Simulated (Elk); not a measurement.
# RbH under changes of volume

One of the cells (27.503 Å³/atom); the others are scaled copies at fixed shape and fractional positions:

```
Rb H
1.0
     0.00000    3.01850    3.01850
     3.01850    0.00000    3.01850
     3.01850    3.01850    0.00000
Rb H
1 1
Direct
  0.00000 0.00000 0.00000
  0.50000 0.50000 0.50000
```

- Program: Elk 11.2.3 (patched build)
- Functional: LDA
- Potentials or basis: APW+lo converged
- rgkmax: 10
- k mesh: 8 × 8 × 8
- Occupations: fermi-dirac, width 0.05 eV
- Spin: no spin polarisation

```tsv
volume (Å³/atom)	energy over the lowest point (meV/atom)	gap on the mesh (eV)
25.852	0.00	2.49
26.402	3.32	2.51
26.953	?	?
27.503	12.12	2.53
28.053	17.45	2.55
28.603	23.33	2.56
29.153	29.68	2.56
```

Problem. What does the run at 26.953 Å³/atom give?

Solution. Energy over the lowest point 7.39 meV/atom; gap on the mesh 2.52 eV.

Worked out: A Birch-Murnaghan fit of order 3 (a polynomial in V^(-2/3)) to the other rows has no minimum within the range. It gives 7.39 meV/atom at 26.953 Å³/atom, against the run's 7.39. A straight line through the other rows of the gap, of slope 0.608 eV per unit of ln V (its deformation potential), gives 2.52 eV, against the run's 2.52.

Energies are extrapolated to zero smearing.

A mesh can miss the band edges. Spin-orbit coupling on Rb is left out.

Time and hardware: 7 timed runs behind this (LDA equation of state; inputs of 2 atoms) took 42 to 50 s of wall time each (median 46 s), on 4 threads of Arm Neoverse V2. Launch command: `OMP_NUM_THREADS=4 elk`. The hosts were shared with other jobs, which can slow a run.
